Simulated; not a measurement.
CuO (Tenorite):

```
Cu O
1.0
     2.34185   -1.71130    0.00000
     2.34185    1.71130    0.00000
    -0.85003    0.00000    5.05787
Cu O
2 2
Direct
  0.50000 0.00000 0.50000
  0.00000 0.50000 0.00000
  0.41840 0.58160 0.75000
  0.58160 0.41840 0.25000
```

Base run:

- Program: an electronic-structure code
- Functional: RPBE
- Potentials or basis: built-in PAW
- Cutoff: 420 eV (not typed: the program's choice for these potentials)
- k mesh: 10 × 10 × 5
- Occupations: gaussian, width 0.1 eV
- Spin: no spin polarisation

Its results: band gap on the k mesh none (metal or under the smearing width); pressure 11.3 GPa; largest force 0.191 eV/Å.

**Question.** The run is repeated on the same cell with these changes: functional from RPBE to PBE. What comes out?

**Answer.** Band gap on the k mesh none (metal or under the smearing width); pressure 5.7 GPa; largest force 0.263 eV/Å.

PBE binds more tightly than RPBE, so the same cell stands under less pressure.

Caveats: the run has no spin polarisation; semilocal functionals often make such compounds metallic where correlation or magnetic order opens a gap, which also shifts bond lengths; the PAW data sets come from PBE, with cores solved anew for the run's functional, which leaves a small shift of forces and pressure (some runs).

Wall times with 4 atoms in the input: PBE single point, 7.9 s; RPBE single point, 8.8 s. They ran on 2 threads of Intel Xeon at 2.5 GHz (Skylake/Cascade Lake). Launch command: `dft run input.yaml --threads 2 --pin off --max-ram 5632MiB --backend cpu --events-out ev --progress --plain --runs-dir out`. This isn't a like-for-like benchmark. The hosts were shared, and the program was a development build.
